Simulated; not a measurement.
Crystal: HfS3.

```
Hf S
1.0
     5.13401    0.00000    0.00000
     0.00000    3.59888    0.00000
    -1.20588    0.00000    9.08945
Hf S
2 6
Direct
  0.71442 0.25000 0.34864
  0.28558 0.75000 0.65136
  0.47284 0.75000 0.17805
  0.52716 0.25000 0.82195
  0.76230 0.75000 0.55190
  0.23770 0.25000 0.44810
  0.12427 0.25000 0.82182
  0.87573 0.75000 0.17818
```

The cell is a database's computed one.

```yaml
Program: an electronic-structure code
Task: relaxation of cell and atoms
Functional: PBE
Potentials_or_basis: built-in PAW
Cutoff: "420 eV (not typed: the program's choice for these potentials)"
k_mesh: 5 × 7 × 3
Occupations: fermi-dirac, width 0.05 eV
Spin: no spin polarisation
```

At the start: volume 20.99 Å³/atom.

Task: Where does the relaxation end?

Result: It ends after 8 steps and the volume is 22.79 Å³/atom (+8.6 %); space group P2_1/m (No. 11, to 0.05 Å).

Step by step:
| step | energy change (eV) | largest force (eV/Å) | volume (Å³) |
| --- | --- | --- | --- |
| 1 | 0.0000 | 0.4638 | 167.94 |
| 2 | -0.0272 | 0.2057 | 178.50 |
| 3 | -0.0481 | 0.0598 | 178.02 |
| 4 | -0.0531 | 0.0424 | 180.54 |
| 5 | -0.0537 | 0.0107 | 181.47 |
| 6 | -0.0538 | 0.0056 | 181.88 |
| 7 | -0.0538 | 0.0033 | 182.34 |
| 8 | -0.0562 | 0.0032 | 182.34 |

Final structure:
```xyz
8
Lattice="5.1505 0.0000 0.0371 0.0000 3.6197 0.0000 -1.1440 0.0000 9.7724" Properties=species:S:1:pos:R:3 pbc="T T T"
Hf    3.3007    0.9049    3.5298
Hf    0.7057    2.7148    6.2797
S     2.2665    2.7148    1.9598
S     1.7400    0.9049    7.8497
S     3.2871    2.7148    5.3908
S     0.7193    0.9049    4.4187
S    -0.3557    0.9049    7.8280
S     4.3621    2.7148    1.9815
```

Caveat: the plane-wave basis is chosen anew once the cell has moved, so the energies of steps on either side of that aren't comparable; this functional lacks dispersion, which binds the layers, so the pressure and a relaxed spacing across them are unreliable.

Cost: the PBE cell relaxation behind this (8 atoms in its input) took 35 s on 4 threads of AMD EPYC 7R43 (Zen 3), with a peak memory of 0.75 GiB. The command was `dft run input.yaml --threads 4 --pin off --max-ram 11264MiB --backend cpu --events-out ev --progress --plain --runs-dir out`. The host was shared, and the program was a development build.
